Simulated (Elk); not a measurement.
SrO under changes of volume

One of the cells (16.901 Å³/atom); the others are scaled copies at fixed shape and fractional positions:

```
Sr O
1.0
     0.00000    2.56630    2.56630
     2.56630    0.00000    2.56630
     2.56630    2.56630    0.00000
Sr O
1 1
Cartesian
  2.5663 2.5663 2.5663
  0.0000 0.0000 0.0000
```

- Program: Elk 11.2.3 (patched build)
- Functional: LDA
- Potentials or basis: APW+lo converged
- rgkmax: 10
- k mesh: 9 × 9 × 9
- Occupations: fermi-dirac, width 0.05 eV
- Spin: no spin polarisation

```tsv
volume (Å³/atom)	energy over the lowest point (meV/atom)	gap on the mesh (eV)
15.887	?	?
16.225	0.00	3.18
16.563	2.14	3.20
16.901	8.37	3.21
17.239	18.27	3.22
17.577	31.38	3.23
17.915	47.43	3.24
```

Question: What does the run at 15.887 Å³/atom give?

Answer: Energy over the lowest point 2.45 meV/atom; gap on the mesh 3.16 eV.

Worked out: A Birch-Murnaghan fit of order 3 (a polynomial in V^(-2/3)) to the other rows has its minimum at 16.23 Å³/atom with B0 = V·E''(V) = 104 GPa and B' = 4.5. It gives 2.45 meV/atom at 15.887 Å³/atom, against the run's 2.45. A straight line through the other rows of the gap, of slope 0.578 eV per unit of ln V, extrapolates to 3.17 eV, against the run's 3.16.

Energies are extrapolated to zero smearing.

Caveats: an odd mesh through Γ misses points on the zone boundary, where band edges often lie. Spin-orbit coupling on Sr is left out.

Run times: 7 timed runs behind this (LDA equation of state; inputs of 2 atoms) took 33 to 41 s of wall time each (median 37 s), on 2 threads of Arm Neoverse V2. Launch command: `OMP_NUM_THREADS=2 elk`. The hosts were shared, so the times are rough.
